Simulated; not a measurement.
## TiPd3: strain energy, fitted

TiPd3, Pm-3m, a = 3.867 Å. The structure is a COD entry; whether it is the stable form wasn't checked. The program: PBEsol, PAW, 420 eV, Γ-centred 14×14×14 mesh on 4 atoms, Gaussian smearing 0.10 eV; no spin polarisation. Series: strain along c alone, the other axes held, atoms fixed by symmetry; x is the strain in per cent. y is the free energy over the unstrained cell, V0 = 14.459 Å³/atom.

| x (%) | y (meV/atom) |
| --- | --- |
| -4.5 | ? |
| -3.0 | 12.96 |
| -1.5 | 3.15 |
| 0.0 | 0.00 |
| 1.5 | 2.98 |
| 3.0 | 11.63 |
| 4.5 | 25.53 |

**Question.** Fit y = c2 x² + c3 x³ to the other rows, turn c2 into a modulus, and predict the missing energy.

**Answer.** Least squares on the rows shown. y = 1.3674 x² − 0.023844 x³. In eV per unit strain² c2 is 13.67; this is C33 with relaxed ions (E = ½ C33 V0 ε²): 2 × 13.67 × 160.2 / (14.459) = 303 GPa. At x = -4.5 the fit asked for gives 29.86 meV/atom. The run gave 30.02 meV/atom, so the fit is 0.16 meV/atom too low, 0.53 % of the span of the series, against an rms of 0.02 meV/atom on the fitted rows. The row lies outside the fitted range. With a term in x⁴ added, a fit to the same known rows predicts 30.02 meV/atom, so most of the miss is curvature that the known rows already hold.

Time and hardware: 7 of the runs behind this (PBEsol single point; inputs of 4 atoms) needed 9.6 to 33 s of wall time each (median 24 s), on one thread of Arm Neoverse V2. Launch command: `dft run input.yaml --threads 1 --pin off --max-ram 2560MiB --backend cpu --events-out ev --progress --plain --runs-dir out`. The hosts were shared with other jobs. The program was a development build.
